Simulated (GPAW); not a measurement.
# CdTe (F-43m) in GPAW: settings compared, part 2 of 2

GPAW 26.7.0. Earlier steps stand in the parts before.

## (5) Single point, GLLB-SC

Contents of run.py:

```python
from ase import Atoms
from ase.dft.bandgap import bandgap
from ase.io import write
from gpaw import GPAW, PW

atoms = Atoms(['Te', 'Cd'],
              cell=[[0.0, 3.205, 3.205],
                    [3.205, 0.0, 3.205],
                    [3.205, 3.205, 0.0]],
              scaled_positions=[[0.75, 0.75, 0.75],
                                [0.0, 0.0, 0.0]],
              pbc=True)

calc = GPAW(mode=PW(400),
            xc='GLLBSC',
            kpts={'size': (6, 6, 6), 'gamma': True},
            occupations={'name': 'fermi-dirac', 'width': 0.05},
            nbands=18,
            convergence={'density': 1e-05, 'energy': 1e-05},
            maxiter=80,
            txt='gpaw.txt')
atoms.calc = calc
energy = atoms.get_potential_energy()
calc.write('gs.gpw')
write('result.traj', atoms)
print('Fermi level:', round(calc.get_fermi_level(), 4), 'eV')
print(f'Gap: {bandgap(calc)[0]:.4f} eV, direct: {bandgap(calc, direct=True)[0]:.4f} eV')
```

Potentials or basis: the program's PAW data sets (release 1.2.1) made for this functional, pw.

Command:

```sh
> OMP_NUM_THREADS=1 python run.py
```

gpaw.txt:

```text
___ ___ ___ _ _ _
 |   |   |_  | | | |
 | | | | | . | | | |
 |__ |  _|___|_____|  26.7.0
 |___|_|

Input parameters:
  convergence: {density: 1e-05,
                energy: 1e-05}
  kpts: {gamma: True,
         size: (6, 6, 6)}
  maxiter: 80
  mode: {ecut: 400.0,
         name: pw}
  nbands: 18
  occupations: {name: fermi-dirac,
                width: 0.05}
  xc: GLLBSC

System changes: positions, numbers, cell, pbc, initial_charges, initial_magmoms

Initialize ...

species:
  Te:
    name:    Tellurium
    Z:       52.0
    valence: 6
    core:    46
    charge:  0.0  # [|e|]
    compensation charges:
      type: gauss
      rc: 0.36  # [Å]
      lmax: 2
    cutoffs:
      filter: 2.09  # [Å]
      core: 3.17  # [Å]
    projectors
    | kind |    occ | energy [eV] | rcut [Å] |
    |------|--------|-------------|----------|
    |   5s |  2.000 |     -17.259 |    1.180 |
    |   5p |  4.000 |      -8.515 |    1.196 |
    |    s |        |       9.952 |    1.180 |
    |    p |        |      18.697 |    1.196 |
    |    d |        |       0.000 |    1.238 |

    Using partial waves for Te as LCAO basis

  Cd:
    name:    Cadmium
    Z:       48.0
    valence: 12
    core:    36
    charge:  0.0  # [|e|]
    compensation charges:
      type: gauss
      rc: 0.38  # [Å]
      lmax: 2
    cutoffs:
      filter: 2.12  # [Å]
      core: 2.62  # [Å]
    projectors
    | kind |    occ | energy [eV] | rcut [Å] |
    |------|--------|-------------|----------|
    |   5s |  2.000 |      -8.047 |    1.191 |
    |   5p |  0.000 |      -3.235 |    1.228 |
    |   4d | 10.000 |     -14.478 |    1.164 |
    |    s |        |      19.165 |    1.191 |
    |    p |        |      23.976 |    1.228 |
    |    d |        |      12.733 |    1.164 |

    Using partial waves for Cd as LCAO basis

Reference energy: -336813.756681  # eV

Spin-paired calculation

Convergence criteria:
 Maximum [total energy] change in last 3 cyles: 1e-05 eV / valence electron
 Maximum integral of absolute [dens]ity change: 1e-05 electrons / valence electron
 Maximum integral of absolute [eigenst]ate change: 4e-08 eV^2 / valence electron
 Maximum number of scf [iter]ations: 80
 (Square brackets indicate name in SCF output, whereas a 'c' in
 the SCF output indicates the quantity has converged.)

Symmetries present (total): 24

  ( 1  0  0)  ( 1  0  0)  ( 1  0 -1)  ( 1  0 -1)  ( 1 -1  0)  ( 1 -1  0)
  ( 0  1  0)  ( 0  0  1)  ( 0  1 -1)  ( 0  0 -1)  ( 0 -1  1)  ( 0 -1  0)
  ( 0  0  1)  ( 0  1  0)  ( 0  0 -1)  ( 0  1 -1)  ( 0 -1  0)  ( 0 -1  1)

  ( 0  1  0)  ( 0  1  0)  ( 0  1 -1)  ( 0  1 -1)  ( 0  0  1)  ( 0  0  1)
  ( 1  0  0)  ( 0  0  1)  ( 1  0 -1)  ( 0  0 -1)  ( 1  0  0)  ( 0  1  0)
  ( 0  0  1)  ( 1  0  0)  ( 0  0 -1)  ( 1  0 -1)  ( 0  1  0)  ( 1  0  0)

  ( 0  0 -1)  ( 0  0 -1)  ( 0 -1  1)  ( 0 -1  1)  ( 0 -1  0)  ( 0 -1  0)
  ( 1  0 -1)  ( 0  1 -1)  ( 1 -1  0)  ( 0 -1  0)  ( 1 -1  0)  ( 0 -1  1)
  ( 0  1 -1)  ( 1  0 -1)  ( 0 -1  0)  ( 1 -1  0)  ( 0 -1  1)  ( 1 -1  0)

  (-1  1  0)  (-1  1  0)  (-1  0  1)  (-1  0  1)  (-1  0  0)  (-1  0  0)
  (-1  0  1)  (-1  0  0)  (-1  1  0)  (-1  0  0)  (-1  1  0)  (-1  0  1)
  (-1  0  0)  (-1  0  1)  (-1  0  0)  (-1  1  0)  (-1  0  1)  (-1  1  0)

216 k-points: 6 x 6 x 6 Monkhorst-Pack grid + [1/12,1/12,1/12]
16 k-points in the irreducible part of the Brillouin zone
       k-points in crystal coordinates                weights
   0:     0.00000000    0.00000000    0.00000000          1/216
   1:     0.16666667    0.16666667    0.00000000          6/216
   2:     0.16666667    0.16666667    0.16666667          8/216
   3:     0.33333333    0.16666667    0.16666667         12/216
   4:     0.33333333    0.33333333   -0.33333333         12/216
   5:     0.33333333    0.33333333    0.00000000          6/216
   6:     0.33333333    0.33333333    0.16666667         24/216
   7:     0.33333333    0.33333333    0.33333333          8/216
   8:     0.50000000    0.33333333   -0.33333333         24/216
   9:     0.50000000    0.33333333   -0.16666667         12/216
          ...
  15:     0.50000000    0.50000000    0.50000000          4/216

Wave functions: Plane wave expansion
  Cutoff energy: 400.000 eV
  Number of coefficients (min, max): 1176, 1243
  Pulay-stress correction: 0.000000 eV/Ang^3 (de/decut=0.000000)
  Using FFTW library
  ScaLapack parameters: grid=1x1, blocksize=None
  Wavefunction extrapolation:
    Improved wavefunction reuse through dual PAW basis

Occupation numbers: Fermi-Dirac:
  width: 0.0500  # eV

Eigensolver
   Davidson(niter=2)

Densities:
  Coarse grid: 21*21*21 grid
  Fine grid: 42*42*42 grid
  Total Charge: 0.000000

Density mixing:
  Method: separate
  Backend: msr1
  Linear mixing parameter: 0.05
  old densities: 10
  Width of damping distribution: 1.1
  Damping of long wavelength oscillations: 20

Hamiltonian:
  XC and Coulomb potentials evaluated on a 42*42*42 grid
  Using the GLLBSC Exchange-Correlation functional
  External potential:
    NoExternalPotential

XC parameters: GLLBSC functional being used consists of
  -----------------------------------------------------------------------
  | Weight | Module     | Description                                   |
  -----------------------------------------------------------------------
  |  1.000 | SCREENING  | GGA_X_PBE_SOL with 2 nearest neighbor stencil |
  |  1.000 | RESPONSE   | eps=0.0500 eV                                 |
  |  1.000 | XC         | GGA_C_PBE_SOL with 2 nearest neighbor stencil |
  -----------------------------------------------------------------------

Number of atoms: 2
Number of atomic orbitals: 13
Number of bands in calculation: 18
Number of valence electrons: 18
Bands to converge: occupied

... initialized

Initializing position-dependent things.

Density initialized from atomic densities
Creating initial wave functions:
  13 bands from LCAO basis set
  5 bands from random numbers

                      Te

       Cd

Atomic positions and initial magnetic moments

Positions:
   0 Te     4.807500    4.807500    4.807500    ( 0.0000,  0.0000,  0.0000)
   1 Cd     0.000000    0.000000    0.000000    ( 0.0000,  0.0000,  0.0000)

Unit cell:
           periodic     x           y           z      points  spacing
  1. axis:    yes    0.000000    3.205000    3.205000    21     0.1762
  2. axis:    yes    3.205000    0.000000    3.205000    21     0.1762
  3. axis:    yes    3.205000    3.205000    0.000000    21     0.1762

  Lengths:   4.532554   4.532554   4.532554
  Angles:   60.000000  60.000000  60.000000

Effective grid spacing dv^(1/3) = 0.1923

iter:   1    -5.439034
iter:   2    -5.570744   -1.00  -1.31
iter:   3    -5.469188   -1.47  -1.16
iter:   4    -5.819571   -1.78  -1.44
iter:   5    -5.628951   -1.71  -1.36
iter:   6    -5.803495   -2.79  -1.81
iter:   7    -5.657351   -2.00  -1.75
iter:   8    -5.637163   -2.72  -1.67
iter:   9    -5.640579   -3.35  -1.78
iter:  10    -5.651392   -3.84  -2.22
iter:  11    -5.650351   -5.02  -2.86
iter:  12    -5.653316   -4.65  -2.86
iter:  13    -5.652141   -5.82  -3.61
iter:  14    -5.649677   -6.52  -3.70
iter:  15    -5.647656   -6.74  -3.81
iter:  16    -5.648112   -7.42c -4.20
iter:  17    -5.647820   -8.04c -4.66
iter:  18    -5.647858   -8.62c -4.96
iter:  19    -5.647810c  -9.02c -5.12c

Converged after 19 iterations.

Dipole moment: (4.559120, 4.559120, 4.559120) |e|*Ang

Energy contributions relative to reference atoms: (reference = -336813.756681)

Kinetic:        +55.497400
Potential:      -49.649280
External:        +0.000000
XC:             -10.900969
Entropy (-ST):   -0.000000
Local:           -0.594961
SIC:             +0.000000
--------------------------
Free energy:     -5.647810
Extrapolated:    -5.647810

GLLBSC response reference energy: 3.16299 eV (from HOMO)

Showing only first 2 kpts
 Kpt  Band  Eigenvalues  Occupancy
  0     7      3.16294    1.99999
  0     8      3.16294    1.99999
  0     9      4.31324    0.00004
  0    10      7.90003    0.00000

  1     7      2.54341    2.00000
  1     8      2.54341    2.00000
  1     9      5.93159    0.00000
  1    10      7.03200    0.00000

Fermi level: 3.76689

Gap: 1.150 eV
Transition (v -> c):
  (s=0, k=0, n=8, [0.00, 0.00, 0.00]) -> (s=0, k=0, n=9, [0.00, 0.00, 0.00])
No difference between direct/indirect transitions
Writing to gs.gpw (mode='')
```

The run converged, but some of its settings lie outside the range that counts as converged, so its numbers aren't taken as properties of the crystal.

Results:

```yaml
Band_gap_on_the_k_mesh_Kohn-Sham_part_alone: 1.15 eV, direct
```

Caveat: a model potential gives levels but no total energy; spin-orbit coupling is left out, which moves the levels of the heavy elements.

## (6) Overview

| level | potentials or basis | V0 of scaled cells (Å³/atom) | B0 (GPa) |
| --- | --- | --- | --- |
| vdW-DF | GPAW PAW data sets (gpaw-data 1.2.1), pw | - | - |
| revPBE+D3 | the program's PAW data sets (release 1.2.1) made for this functional, pw | 34.19 | 39 |
| BP86+D4 | PAW data sets generated in the run's folder for this functional, pw | 33.24 | 45 |

Alike in all rows: task equation of state; no spin polarisation; cell as given; k mesh 6 × 6 × 6; cutoff (eV) 600; smearing fermi-dirac 0.05 eV.

Caveats: the minimum lies near or beyond the end of the volumes run (some runs); the PAW data sets were made with another functional, which shifts forces and pressure a little (some runs).

Total energies depend on the potentials used, so only differences within one code and one set of settings carry meaning.

## (7) Against experiment

Step 3. Against the measured bulk modulus of CdTe, 42 GPa (powder; quoted in “Multiscale insight into the Cd1-xZnxTe vibrational-mechanical properties -- High-pressure experiments and ab initio calculations”, 2023, arxiv:2306.14539), the calculated 39 GPa is off by -7.0 %. The fit is for a static lattice scaled at fixed shape and fixed fractional positions.

Step 4. Against the measured bulk modulus of CdTe, 42 GPa (powder; quoted in “Multiscale insight into the Cd1-xZnxTe vibrational-mechanical properties -- High-pressure experiments and ab initio calculations”, 2023, arxiv:2306.14539), the calculated 45 GPa is off by +7.5 %. The fit is for a static lattice scaled at fixed shape and fixed fractional positions.
